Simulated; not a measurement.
**An input for V2O3**

We look at V2O3: an experimental structure (space group R-3c), with 10 atoms per cell. Sizeable forces remain on the atoms, so the positions aren't those of the computed minimum. Source: COD entry 9014898; the sample's temperature and pressure aren't taken into account, and it need not be the stable phase.

Computed with DFT, PBE, PAW, plane waves, scalar-relativistic.

```yaml
crystal:
  lattice:
    - [2.45995035, 1.420253, 4.65957]
    - [-2.45995035, 1.420253, 4.65957]
    - [0.0, -2.84050599, 4.65957]
  atoms:
    - { symbol: V, position: [0.8447, 0.8447, 0.8447], spin: 2.0 }
    - { symbol: V, position: [0.6553, 0.6553, 0.6553], spin: 2.0 }
    - { symbol: V, position: [0.1553, 0.1553, 0.1553], spin: 2.0 }
    - { symbol: V, position: [0.3447, 0.3447, 0.3447], spin: 2.0 }
    - { symbol: O, position: [0.0635, 0.4365, 0.75] }
    - { symbol: O, position: [0.75, 0.0635, 0.4365] }
    - { symbol: O, position: [0.4365, 0.75, 0.0635] }
    - { symbol: O, position: [0.9365, 0.5635, 0.25] }
    - { symbol: O, position: [0.25, 0.9365, 0.5635] }
    - { symbol: O, position: [0.5635, 0.25, 0.9365] }
magnetization:
  spin_polarized: true
hamiltonian:
  xc: pbe
  pseudopotentials: { kind: paw }
basis:
  ecutwfc: 420
kpoints:
  mp_grid: { grid: [4, 4, 4] }
scf:
  occupations: { method: fermi_dirac, width: 0.1 }
  lower_state_search: "off"
  n_extra_bands: 1
  max_iter: 50
output:
  forces: true
  stress: true
```

A semilocal functional without U tends to delocalise d and f electrons, and can give a metal where the real compound is an insulator. Only one magnetic start was run, with no search, so the state need not be the lowest.

The run was started with:
```sh
dft run input.yaml --threads 2 --pin off --max-ram 5120MiB --backend cpu --events-out ev --progress --plain --runs-dir out
```

Machine: 2 threads of Intel(R) Xeon(R) Platinum 8488C (Sapphire Rapids) (shared host).

Task: Does the program run this input?

Result: No, it refuses it: inconsistent input (scf.n_extra_bands): n_bands = 45 cannot host the net starting moment |Σ_I m_I| = 8.0000 μB: with N_el = 88 the majority spin channel must hold (N_el + |M|)/2 = 48.0000 electrons at no more than one per band — at least 48 bands (45 bands cap the reachable moment at 2·n_bands − N_el = 2.0000 μB) [...]

Task: What has to change?

Result: The setting at fault is “1 band beyond the filled ones”: with Fermi–Dirac smearing of 0.1 eV and the automatic number of bands the same cell converges in 16 iterations, ferromagnetic, site moments V1 0.93, V2 0.93, V3 0.93, V4 0.93 μB, total 4.91 μB per cell, no gap on the k-mesh. Changes that cure it: 12 bands beyond the filled ones (16 iterations).
